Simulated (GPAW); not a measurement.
# Ta2CN (P4/mmm) in GPAW: a series of runs

The runs below take Ta2CN through relaxation of cell and atoms, single point, with PBEsol+D4, PBEsol.

Everything below comes from runs of GPAW 26.7.0. Logs are shortened: lines on timing, memory, paths and dates and some standing lists are left out, and cuts for length are marked. The log counts tension as positive stress, the text compression.

### Step 1. Starting point

The structure is tetragonal, space group P4/mmm (No. 123). The conventional cell has a = 3.147 Å, b = 3.147 Å, c = 4.458 Å, α = 90.00°, β = 90.00°, γ = 90.00°. Ta (site symmetry 4/mmm) has 4 C at 2.23 Å and 2 N at 2.23 Å as nearest neighbours. Ta (site symmetry 4/mmm) is surrounded by 4 N at 2.23 Å and 2 C at 2.23 Å. N (site symmetry 4/mmm) has 6 Ta at 2.23 Å as nearest neighbours. C (site symmetry 4/mmm) has 6 Ta at 2.23 Å as nearest neighbours.

The cell comes from a database or a generator and needn't be the stable form of this composition.

### Step 2. Relaxation of cell and atoms, PBEsol+D4

Input file run.py:

```python
from ase import Atoms
from ase.calculators.mixing import SumCalculator
from ase.filters import FrechetCellFilter
from ase.io import write
from ase.optimize import BFGS
from dftd4.ase import DFTD4
from gpaw import GPAW, PW, setup_paths

setup_paths.insert(0, '.')

atoms = Atoms(['Ta', 'Ta', 'N', 'C'],
              cell=[[3.146767, 0.0, 0.0],
                    [0.0, 3.146767, 0.0],
                    [0.0, 0.0, 4.4577]],
              scaled_positions=[[0.5, 0.5, 0.5],
                                [0.0, 0.0, 0.0],
                                [0.5, 0.5, 0.0],
                                [0.0, 0.0, 0.5]],
              pbc=True)

calc = GPAW(mode=PW(800),
            xc='PBEsol',
            kpts={'size': (6, 6, 5), 'gamma': True},
            occupations={'name': 'fermi-dirac', 'width': 0.05},
            nbands=33,
            convergence={'density': 1e-05, 'forces': 0.0001},
            maxiter=150,
            txt='gpaw.txt')
atoms.calc = SumCalculator([calc, DFTD4(method='pbesol')])
opt = BFGS(FrechetCellFilter(atoms), trajectory='relax.traj', logfile='-')
done = opt.run(fmax=0.02, steps=60)
calc.write('gs.gpw')
write('result.traj', atoms)
print('Converged:', done)
print('Cell:', atoms.cell.cellpar().round(4))
print('Volume:', round(atoms.get_volume(), 4))
print(atoms.get_scaled_positions().round(5))
```

Potentials or basis: PAW data sets generated in the run's folder for this functional, pw.

The run is started by

```
$ gpaw-setup -f PBEsol C N Ta
$ OMP_NUM_THREADS=1 python run.py
```

gpaw.txt:

```text
__  _  _
 | _ |_)|_||  |
 |__||  | ||/\| - 26.7.0

Input parameters:
  mode=PW(ecut=800.0),
  convergence={'density': 1e-05, 'forces': 0.0001},
  kpts=MonkhorstPack(size=(6, 6, 5), gamma=True),
  maxiter=150,
  nbands=33,
  occupations=Occupations(name='fermi-dirac', width=0.05),
  xc=XC(name='PBEsol')

Diagonalizing LCAO Hamiltonian
Converting LCAO to pw mode
   .-------.
  /|       |
 * |       |
 | |  Ta   |
 C |       |
 | .-------.
 |/   N   /
 Ta------*

Atoms  # Å, Bohr magnetons
|   | symbol |        x |        y |        z |    initial magnetic moments |
|---|--------|----------|----------|----------|-----------------------------|
| 0 |     Ta | 1.573384 | 1.573384 | 2.228850 | ( 0.0000,  0.0000,  0.0000) |
| 1 |     Ta | 0.000000 | 0.000000 | 0.000000 | ( 0.0000,  0.0000,  0.0000) |
| 2 |      N | 1.573384 | 1.573384 | 0.000000 | ( 0.0000,  0.0000,  0.0000) |
| 3 |      C | 0.000000 | 0.000000 | 2.228850 | ( 0.0000,  0.0000,  0.0000) |

Unit cell  # Å
| periodic |        x |        y |        z |  lengths |    angles |
|----------|----------|----------|----------|----------|-----------|
|      yes | 3.146767 | 0.000000 | 0.000000 | 3.146767 | 90.000000 |
|      yes | 0.000000 | 3.146767 | 0.000000 | 3.146767 | 90.000000 |
|      yes | 0.000000 | 0.000000 | 4.457700 | 4.457700 | 90.000000 |

Number of symmetries: 16
Symmetry operations  # r_c * U_cc + t_c -> r_c
|    | kind |            matrix            |
|----|------|------------------------------|
|  0 |  E   |  1, 0, 0,  0, 1, 0,  0, 0, 1 |
|  1 |  σ   |  1, 0, 0,  0, 1, 0,  0, 0,-1 |
|  2 |  σ   |  1, 0, 0,  0,-1, 0,  0, 0, 1 |
|  3 |  C2  |  1, 0, 0,  0,-1, 0,  0, 0,-1 |
|  4 |  σ   |  0, 1, 0,  1, 0, 0,  0, 0, 1 |
|  5 |  C2  |  0, 1, 0,  1, 0, 0,  0, 0,-1 |
|  6 |  C4  |  0, 1, 0, -1, 0, 0,  0, 0, 1 |
|  7 |  S4  |  0, 1, 0, -1, 0, 0,  0, 0,-1 |
|  8 |  C4  |  0,-1, 0,  1, 0, 0,  0, 0, 1 |
[... 223 lines left out ...]
No gap
No difference between direct/indirect transitions

Stress tensor  # eV/Ang^3
|        x |        y |        z |
|----------|----------|----------|
| 0.066035 | 0.000000 | 0.000000 |
| 0.000000 | 0.066035 | 0.000000 |
| 0.000000 | 0.000000 | 0.053152 |

Forces  # eV/Ang
|       x |       y |       z |
|---------|---------|---------|
| 0.00000 | 0.00000 | 0.00000 |  # Ta   0
| 0.00000 | 0.00000 | 0.00000 |  # Ta   1
| 0.00000 | 0.00000 | 0.00000 |  # N    2
| 0.00000 | 0.00000 | 0.00000 |  # C    3

Interpolating wave functions to new cell
[... 5 lines left out ...]
Atoms  # Å, Bohr magnetons
|   | symbol |         x |         y |         z |    initial magnetic moments |
|---|--------|-----------|-----------|-----------|-----------------------------|
| 0 |     Ta |  1.568326 |  1.568326 |  2.222822 | ( 0.0000,  0.0000,  0.0000) |
| 1 |     Ta | -0.000000 | -0.000000 | -0.000000 | ( 0.0000,  0.0000,  0.0000) |
| 2 |      N |  1.568326 |  1.568326 | -0.000000 | ( 0.0000,  0.0000,  0.0000) |
| 3 |      C |  0.000000 |  0.000000 |  2.222822 | ( 0.0000,  0.0000,  0.0000) |

Unit cell  # Å
| periodic |        x |         y |         z |  lengths |    angles |
|----------|----------|-----------|-----------|----------|-----------|
|      yes | 3.136651 |  0.000000 |  0.000000 | 3.136651 | 90.000000 |
|      yes | 0.000000 |  3.136651 | -0.000000 | 3.136651 | 90.000000 |
|      yes | 0.000000 | -0.000000 |  4.445644 | 4.445644 | 90.000000 |

Number of symmetries: 16
Symmetry operations  # r_c * U_cc + t_c -> r_c
|    | kind |            matrix            |
|----|------|------------------------------|
|  0 |  E   |  1, 0, 0,  0, 1, 0,  0, 0, 1 |
|  1 |  σ   |  1, 0, 0,  0, 1, 0,  0, 0,-1 |
|  2 |  σ   |  1, 0, 0,  0,-1, 0,  0, 0, 1 |
|  3 |  C2  |  1, 0, 0,  0,-1, 0,  0, 0,-1 |
|  4 |  σ   |  0, 1, 0,  1, 0, 0,  0, 0, 1 |
|  5 |  C2  |  0, 1, 0,  1, 0, 0,  0, 0,-1 |
|  6 |  C4  |  0, 1, 0, -1, 0, 0,  0, 0, 1 |
|  7 |  S4  |  0, 1, 0, -1, 0, 0,  0, 0,-1 |
|  8 |  C4  |  0,-1, 0,  1, 0, 0,  0, 0, 1 |
[... 220 lines left out ...]
No gap
No difference between direct/indirect transitions

Stress tensor  # eV/Ang^3
|        x |        y |        z |
|----------|----------|----------|
| 0.047501 | 0.000000 | 0.000000 |
| 0.000000 | 0.047501 | 0.000000 |
| 0.000000 | 0.000000 | 0.036392 |

Forces  # eV/Ang
|        x |       y |       z |
|----------|---------|---------|
| -0.00000 | 0.00000 | 0.00000 |  # Ta   0
| -0.00000 | 0.00000 | 0.00000 |  # Ta   1
|  0.00000 | 0.00000 | 0.00000 |  # N    2
|  0.00000 | 0.00000 | 0.00000 |  # C    3
[... 259 lines left out ...]
Stress tensor  # eV/Ang^3
|         x |         y |         z |
|-----------|-----------|-----------|
| -0.018886 |  0.000000 |  0.000000 |
|  0.000000 | -0.018886 |  0.000000 |
|  0.000000 |  0.000000 | -0.022208 |

Forces  # eV/Ang
|        x |        y |       z |
|----------|----------|---------|
| -0.00000 |  0.00000 | 0.00000 |  # Ta   0
| -0.00000 | -0.00000 | 0.00000 |  # Ta   1
|  0.00000 |  0.00000 | 0.00000 |  # N    2
|  0.00000 |  0.00000 | 0.00000 |  # C    3

Interpolating wave functions to new cell
[... 275 lines left out ...]
       Ta   N

Atoms  # Å, Bohr magnetons
|   | symbol |         x |         y |        z |    initial magnetic moments |
|---|--------|-----------|-----------|----------|-----------------------------|
| 0 |     Ta |  1.552470 |  1.552470 | 2.204900 | ( 0.0000,  0.0000,  0.0000) |
| 1 |     Ta |  0.000000 | -0.000000 | 0.000000 | ( 0.0000,  0.0000,  0.0000) |
| 2 |      N |  1.552470 |  1.552470 | 0.000000 | ( 0.0000,  0.0000,  0.0000) |
| 3 |      C | -0.000000 |  0.000000 | 2.204900 | ( 0.0000,  0.0000,  0.0000) |

Unit cell  # Å
| periodic |         x |         y |         z |  lengths |    angles |
|----------|-----------|-----------|-----------|----------|-----------|
|      yes |  3.104941 | -0.000000 | -0.000000 | 3.104941 | 90.000000 |
|      yes |  0.000000 |  3.104941 |  0.000000 | 3.104941 | 90.000000 |
|      yes | -0.000000 |  0.000000 |  4.409800 | 4.409800 | 90.000000 |
[... 179 lines left out ...]
SCF iterations
|iter     | |      energy | eigst |  dens |force |
|---------|-|-------------|-------|-------|------|
|iter:   1| |  -43.007014 | -5.21 |       |      |
|iter:   2| |  -43.007016 | -7.95c| -3.56 |      |
|iter:   3| |  -43.007029c| -7.23 | -3.58 |      |
|iter:   4| |  -43.007032c| -7.58c| -4.20 |      |
|iter:   5| |  -43.007031c| -7.89c| -4.60 |      |
|iter:   6| |  -43.007031c| -8.53c| -4.79 |      |
|iter:   7| |  -43.007031c| -9.22c| -5.16c|      |
|iter:   8| |  -43.007031c| -9.85c| -5.67c|-27.49c|
[... 53 lines left out ...]
Forces  # eV/Ang
|        x |       y |       z |
|----------|---------|---------|
| -0.00000 | 0.00000 | 0.00000 |  # Ta   0
|  0.00000 | 0.00000 | 0.00000 |  # Ta   1
|  0.00000 | 0.00000 | 0.00000 |  # N    2
| -0.00000 | 0.00000 | 0.00000 |  # C    3

# Writing to gs.gpw (mode='')
```

stdout:

```text
Step          Energy          fmax
BFGS:    0      -43.666184        0.901564
BFGS:    1      -43.692867        0.693917
BFGS:    2      -43.727335        0.057207
BFGS:    3      -43.727575        0.023356
BFGS:    4      -43.727586        0.017989
Converged: True
Cell: [ 3.1049  3.1049  4.4098 90.     90.     90.    ]
Volume: 42.5134
[[0.5 0.5 0.5]
 [0.  0.  0. ]
 [0.5 0.5 0. ]
 [0.  0.  0.5]]
```

It took 3.5 min on 1 thread of Intel Xeon Platinum 8259CL at 2.50GHz (Skylake/Cascade Lake), shared host; peak memory 0.31 GiB.

What came out:

* Free energy: -43.7336 eV
* Relaxed volume: 10.63 Å³/atom
* Relaxed cell: a = 3.105 Å, b = 3.105 Å, c = 4.410 Å, α = 90.00°, β = 90.00°, γ = 90.00°
* Space group after relaxing (to 0.05 Å): P4/mmm (No. 123)
* Energy gained by relaxing: 15.4 meV/atom
* Ionic steps: 5
* Pressure after relaxing: 0.0 GPa
* Band gap on the k mesh: none (metal or under the smearing width)
* Dispersion energy per atom: -0.180 eV

The path:
| step | energy change (eV) | largest force (eV/Å) | pressure (GPa) | volume (Å³) |
| --- | --- | --- | --- | --- |
| 1 | 0.0000 | 0.0000 | -12.40 | 44.14 |
| 2 | -0.0267 | 0.0000 | -9.57 | 43.74 |
| 3 | -0.0612 | 0.0000 | 0.49 | 42.45 |
| 4 | -0.0614 | 0.0000 | 0.01 | 42.51 |
| 5 | -0.0614 | 0.0000 | -0.01 | 42.51 |

Final structure:
```
CELL_PARAMETERS angstrom
3.10494 0.00000 0.00000
0.00000 3.10494 0.00000
0.00000 0.00000 4.40980
ATOMIC_POSITIONS crystal
Ta 0.50000 0.50000 0.50000
Ta 0.00000 0.00000 0.00000
N 0.50000 0.50000 0.00000
C 0.00000 0.00000 0.50000
```

Caveat: the real-space grid changes only in steps as the cell moves; pairwise dispersion overbinds metals, which lowers pressure and volume. The run has no spin-orbit coupling, so splittings on Ta are missing.

### Step 3. Single point, PBEsol

Input file run.py:

```python
from ase import Atoms
from ase.dft.bandgap import bandgap
from ase.io import write
from ase.units import GPa
from gpaw import GPAW, PW, setup_paths

setup_paths.insert(0, '.')

atoms = Atoms(['Ta', 'Ta', 'N', 'C'],
              cell=[[3.146767, 0.0, 0.0],
                    [0.0, 3.146767, 0.0],
                    [0.0, 0.0, 4.4577]],
              scaled_positions=[[0.5, 0.5, 0.5],
                                [0.0, 0.0, 0.0],
                                [0.5, 0.5, 0.0],
                                [0.0, 0.0, 0.5]],
              pbc=True)

calc = GPAW(mode=PW(600),
            xc='PBEsol',
            kpts={'size': (7, 7, 5), 'gamma': True},
            occupations={'name': 'fermi-dirac', 'width': 0.05},
            nbands=33,
            maxiter=120,
            txt='gpaw.txt')
atoms.calc = calc
energy = atoms.get_potential_energy()
forces = atoms.get_forces()
stress = atoms.get_stress()
calc.write('gs.gpw')
write('result.traj', atoms)
print(f'Energy: {energy:.6f} eV')
print('Forces (eV/A):')
print(forces.round(4))
print('Stress (GPa):', (stress / GPa).round(3))
print('Fermi level:', round(calc.get_fermi_level(), 4), 'eV')
print(f'Gap: {bandgap(calc)[0]:.4f} eV, direct: {bandgap(calc, direct=True)[0]:.4f} eV')
```

Potentials or basis: PAW data sets generated in the run's folder for this functional, pw.

The run is started by

```
$ gpaw-setup -f PBEsol C N Ta
$ OMP_NUM_THREADS=1 python run.py
```

Wall time 30 s (1 thread of Intel Xeon Platinum 8375C at 2.90GHz (Ice Lake), shared host); peak memory 0.18 GiB.

Results (log left out):

* Free energy: -42.7731 eV
* Pressure: -12.6 GPa
* Band gap on the k mesh: none (metal or under the smearing width)

Stress tensor (GPa, compression positive):
```
-13.03   0.00   0.00
  0.00 -13.03   0.00
  0.00   0.00 -11.72
```

Levels at points of the mesh, in eV from the Fermi level:
| k point | band 15 | band 16 | band 17 | band 18 | band 19 | band 20 | band 21 | band 22 |
| --- | --- | --- | --- | --- | --- | --- | --- | --- |
| (0.00, 0.00, 0.00) | -1.94 | -1.71 | -1.71 | -1.71 | -1.23 | -1.23 | 0.29 | 0.33 |

Caveat: the cutoff is short for stress and forces, so pressures can be off by a GPa or more.
